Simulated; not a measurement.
# Compressing ZrB

Method: DFT PBEsol, scalar-relativistic, plane waves, PAW. (420 eV cutoff, 14×14×14 k-mesh, Gaussian smearing of 0.10 eV, no spin polarisation)

Reference structure (relaxed):

```yaml
crystal:
  lattice:
    - [0.00000, 2.43110, 2.43110]
    - [2.43110, 0.00000, 2.43110]
    - [2.43110, 2.43110, 0.00000]
  atoms:
    - { symbol: Zr, position: [0.00000, 0.00000, 0.00000] }
    - { symbol: B, position: [0.50000, 0.50000, 0.50000] }
```

Cell and atoms are relaxed at each pressure within the symmetry of the start, at zero temperature, so transitions that lower the symmetry aren't seen. The k-mesh given is that at zero pressure and may differ at others. a, b and c are the lengths of the cell vectors above.

```csv
P (GPa),V (Å³/atom),V/V0,a (Å),b (Å),c (Å)
-2,14.54,1.012,3.452,3.452,3.452
0,14.37,1.000,3.438,3.438,3.438
2,14.20,0.988,3.425,3.425,3.425
5,13.97,0.972,3.406,3.406,3.406
10,13.62,0.948,3.378,3.378,3.378
20,13.03,0.907,3.328,3.328,3.328
40,12.12,0.844,3.249,3.249,3.249
```

Problem. What bulk modulus and pressure derivative fit these points?

Solution. A third-order Birch–Murnaghan fit gives B0 = 170 GPa and B0' = 3.8.

Cost: 7 of the runs behind this (inputs of 2 atoms) took 2.4 to 5.7 s of wall time each (median 4.4 s), on 1 to 4 threads of AMD EPYC 7R43 (Zen 3) or Intel Xeon 6975P-C (Granite Rapids). Among them: PBEsol cell relaxation, 2.6 s on 4 threads. The hosts were shared with other jobs. The program was a development build.
